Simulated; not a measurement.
## HgBr under strain

Method: DFT PBEsol, scalar-relativistic, plane waves, PAW. (420 eV cutoff, 6×6×4 k-mesh, Gaussian smearing of 0.02 eV, no spin polarisation)

Starting point, cell and atoms relaxed:

```
CELL_PARAMETERS angstrom
4.60905 0.00000 0.00000
0.00000 4.60905 0.00000
0.00000 0.00000 11.17778
ATOMIC_POSITIONS crystal
Hg 0.00000 0.00000 0.11540
Hg 0.50000 0.50000 0.38460
Hg 0.50000 0.50000 0.61540
Hg 0.00000 0.00000 0.88460
Br 0.00000 0.00000 0.34493
Br 0.50000 0.50000 0.15507
Br 0.50000 0.50000 0.84493
Br 0.00000 0.00000 0.65507
```

Deformation: uniaxial strain along a, with the lengths of b and c and the atoms relaxed and the angles held, all within the symmetry that the strain leaves. Energies are extrapolated to zero smearing. Gaps are Kohn–Sham gaps over the whole zone.

Spin-orbit coupling is left out, which matters for the bands and energies of heavy elements.

(1) Give the structure at -1.0 %.

Results:

(1)
```
CELL_PARAMETERS angstrom
4.56296 0.00000 0.00000
0.00000 4.65252 0.00000
0.00000 0.00000 11.17673
ATOMIC_POSITIONS crystal
Hg 0.00000 0.00000 0.11542
Hg 0.50000 0.50000 0.38458
Hg 0.50000 0.50000 0.61542
Hg 0.00000 0.00000 0.88458
Br 0.00000 0.00000 0.34492
Br 0.50000 0.50000 0.15508
Br 0.50000 0.50000 0.84492
Br 0.00000 0.00000 0.65508
```
Space group Immm (71), 0.0 meV/atom over the relaxed crystal.

Run times: 12 of the runs behind this (inputs of 8 atoms) took 20 s to 6.4 min of wall time each (median 3.6 min), on one thread of Arm Neoverse V1. Among them: PBEsol single point, 20 s; PBEsol cell relaxation (5 runs), 4.4 to 6.4 min each. The times give a sense of scale, and aren't a controlled comparison. The hosts were shared with other jobs. The program was a development build.
